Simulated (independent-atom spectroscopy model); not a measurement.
# Photoelectron survey of AsRhS

Material: AsRhS, density 7.122 g/cm³ (from a DFT-relaxed cell). Peak areas are calculated for a homogeneous solid (computed cross sections, dipole angular factors, TPP-2M paths, tabulated binding energies of the elements, no chemical shifts). The TPP-2M gap parameter is set to 0, which shortens the paths if the solid is an insulator. Listed are full shells bound by more than 14 eV, with kinetic energy above 150 eV and area above 1 % of the strongest (a doublet is listed only if both partners pass the cuts on binding and kinetic energy, and then whole if its stronger partner passes 1 %); Auger lines and the 2s levels of N, O and F are left out, and shallow levels are bands in real solids.

Conditions: photon energy 1253.6 eV, 54.7° between source and analyser.

```csv
binding energy (eV),assignment,relative intensity
41.7,As 3d,28.4
47.3,Rh 4p3/2,14.2
50.5,Rh 4p1/2,7.3
81.4,Rh 4s,6.6
141.2,As 3p3/2,32.8
146.2,As 3p1/2,16.9
162.5,S 2p3/2,15.3
163.6,S 2p1/2,7.8
204.7,As 3s,14.5
230.9,S 2s,16.3
307.2,Rh 3d5/2,100.0
311.9,Rh 3d3/2,68.6
496.5,Rh 3p3/2,62.2
521.3,Rh 3p1/2,30.1
628.1,Rh 3s,19.8
```

Problem. How do the shares of the listed intensity compare with the atomic fractions?

Solution. Rh: 70.0 % of the intensity, 33.3 % of the atoms; As: 21.0 % of the intensity, 33.3 % of the atoms; S: 9.0 % of the intensity, 33.3 % of the atoms. Subshell cross sections and mean free paths differ from peak to peak.
